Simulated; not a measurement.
The system is CaMgNi4.

```
Ni Ca Mg
1.0
     0.00000    3.47207    3.47207
     3.47207    0.00000    3.47207
     3.47207    3.47207    0.00000
Ni Ca Mg
4 1 1
Direct
  0.87594 0.87594 0.87594
  0.37217 0.87594 0.87594
  0.87594 0.87594 0.37217
  0.87594 0.37217 0.87594
  0.50000 0.50000 0.50000
  0.25000 0.25000 0.25000
```

The cell comes from a database or a generator and needn't be the stable form of this composition.

```yaml
Program: an electronic-structure code
Task: single point
Functional: PBE
Potentials_or_basis: built-in PAW
Cutoff: "420 eV (not typed: the program's choice for these potentials)"
k_mesh: 7 × 7 × 7
Occupations: fermi-dirac, width 0.05 eV
Spin: collinear spin, ferromagnetic start
Starting_moments: "[1.0, 1.0, 1.0, 1.0, 0.0, 0.0] μB"
```

On this cell: pressure 3.7 GPa; largest force 0.061 eV/Å; net moment 0.51 μB per cell; site moments Ni +0.14; Ca -0.01; Mg -0.00 μB; band gap on the k mesh none (metal or under the smearing width).

The same run follows on a disturbed copy (atoms moved at random, drawn with an rms of 0.05 Å):

```
Ni Ca Mg
1.0
     0.00000    3.47207    3.47207
     3.47207    0.00000    3.47207
     3.47207    3.47207    0.00000
Ni Ca Mg
4 1 1
Direct
  0.86488 0.88331 0.86518
  0.37751 0.87889 0.88058
  0.89317 0.87444 0.35534
  0.86523 0.36326 0.88577
  0.48717 0.50021 0.50521
  0.25381 0.25011 0.24911
```

Task: What changes?

Result: The energy (extrapolated to zero smearing) moves by +16.7 meV/atom; pressure 4.3 GPa; largest force 0.843 eV/Å; net moment 0.61 μB per cell; site moments Ni +0.17, +0.16; Ca -0.01; Mg +0.00 μB; band gap on the k mesh none (metal or under the smearing width).

Forces in eV/Å, atoms in the order of the input:
```
Ni  -0.049  0.525  0.166
Ni  -0.436 -0.423 -0.175
Ni   0.401  0.088 -0.736
Ni   0.019 -0.306  0.547
Ca  -0.029  0.227  0.378
Mg   0.095 -0.112 -0.180
```

Stress tensor (GPa, compression positive):
```
 3.70  0.11 -0.08
 0.11  4.95 -0.36
-0.08 -0.36  4.22
```

Cost: of two timed runs behind this (PBE single point; inputs of 6 atoms), the shorter needed 15 s of wall time and the longer 2.8 min, on 2 threads of AMD EPYC 7B13 (Zen 3). Launch command: `dft run input.yaml --threads 2 --pin off --max-ram 5120MiB --backend cpu --events-out ev --progress --plain --runs-dir out`. The hosts were shared, and the program was a development build.
